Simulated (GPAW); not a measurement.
Input of a GPAW 26.7.0 run:

run.py

```python
import numpy as np
from ase import Atoms
from ase.dft.bandgap import bandgap
from ase.io import write
from gpaw import GPAW, PW
from gpaw.spinorbit import soc_eigenstates

atoms = Atoms(['As', 'Al'],
              cell=[[0.0, 2.8304, 2.8304],
                    [2.8304, 0.0, 2.8304],
                    [2.8304, 2.8304, 0.0]],
              scaled_positions=[[0.75, 0.75, 0.75],
                                [0.0, 0.0, 0.0]],
              pbc=True)

calc = GPAW(mode=PW(600),
            xc={'name': 'optPBE-vdW', 'backend': 'libvdwxc'},
            kpts={'size': (8, 8, 8), 'gamma': True},
            occupations={'name': 'fermi-dirac', 'width': 0.05},
            nbands=11,
            convergence={'density': 1e-05, 'energy': 1e-05},
            maxiter=150,
            txt='gpaw.txt')
atoms.calc = calc
energy = atoms.get_potential_energy()
forces = atoms.get_forces()
calc.write('gs.gpw')
write('result.traj', atoms)
print(f'Energy: {energy:.6f} eV')
print('Forces (eV/A):')
print(forces.round(4))
print('Fermi level:', round(calc.get_fermi_level(), 4), 'eV')
print(f'Gap: {bandgap(calc)[0]:.4f} eV, direct: {bandgap(calc, direct=True)[0]:.4f} eV')

path = atoms.cell.bandpath('GXWKGLUWLK,UX', npoints=60, eps=1e-4)
bs_calc = calc.fixed_density(kpts=path, symmetry='off', nbands=21,
                             convergence={'bands': 'CBM+6.0', 'eigenstates': 1e-6}, txt='bands.txt')
bs = bs_calc.band_structure()
bs.write('bs.json')
print(f'Gap on the path: {bandgap(bs_calc)[0]:.4f} eV')

soc = soc_eigenstates(bs_calc, theta=54.7, phi=45)
np.savetxt('soc_bands.dat', soc.eigenvalues(), fmt='%.4f')
mesh = soc_eigenstates('gs.gpw', theta=54.7, phi=45)
np.savetxt('soc_mesh.dat', mesh.eigenvalues(), fmt='%.4f')
print('Fermi level with spin-orbit coupling:', round(mesh.fermi_level, 4), 'eV')
```

Potentials or basis: GPAW PAW data sets (gpaw-data 1.2.1), pw.

Run with:

```bash
$ OMP_NUM_THREADS=1 python run.py
```

Task: Predict the band gap on the k mesh.

Result: 1.45 eV, indirect (least direct gap 2.07 eV).

Task: Predict the band gap along the path.

Result: 1.45 eV, indirect (least direct gap 2.07 eV).

Levels at the corners of the path, in eV from the valence-band top:
```csv
point,band 5,band 6,band 7,band 8,band 9,band 10,band 11,band 12
Γ,0.00,0.00,0.00,0.00,2.07,2.07,4.23,4.23
X,-2.32,-2.32,-2.19,-2.19,1.45,1.45,2.28,2.28
W,-3.31,-3.18,-2.88,-2.87,4.31,4.32,5.54,5.65
K,-3.52,-3.42,-1.88,-1.88,2.23,2.24,4.92,4.98
Γ,0.00,0.00,0.00,0.00,2.07,2.07,4.23,4.23
L,-1.01,-1.01,-0.83,-0.83,2.13,2.13,4.64,4.64
U,-3.52,-3.42,-1.88,-1.88,2.23,2.24,4.92,4.98
W,-3.31,-3.18,-2.88,-2.87,4.31,4.32,5.54,5.65
L,-1.01,-1.01,-0.83,-0.83,2.13,2.13,4.64,4.64
K,-3.52,-3.42,-1.88,-1.88,2.23,2.24,4.92,4.98
U,-3.52,-3.42,-1.88,-1.88,2.23,2.24,4.92,4.98
X,-2.32,-2.32,-2.19,-2.19,1.45,1.45,2.28,2.28
```

Caveat: spin-orbit coupling was added after a scalar SCF, so levels and gaps hold it while energy, forces, pressure and moments don't; this program's spin-orbit splittings come out too wide for heavy elements; the PAW data sets were made with another functional, which shifts forces and pressure a little.

Timing: the optPBE-vdW band structure behind this (2 atoms in its input) took 31 s on one thread of Arm Neoverse V1. The host was shared with other jobs.
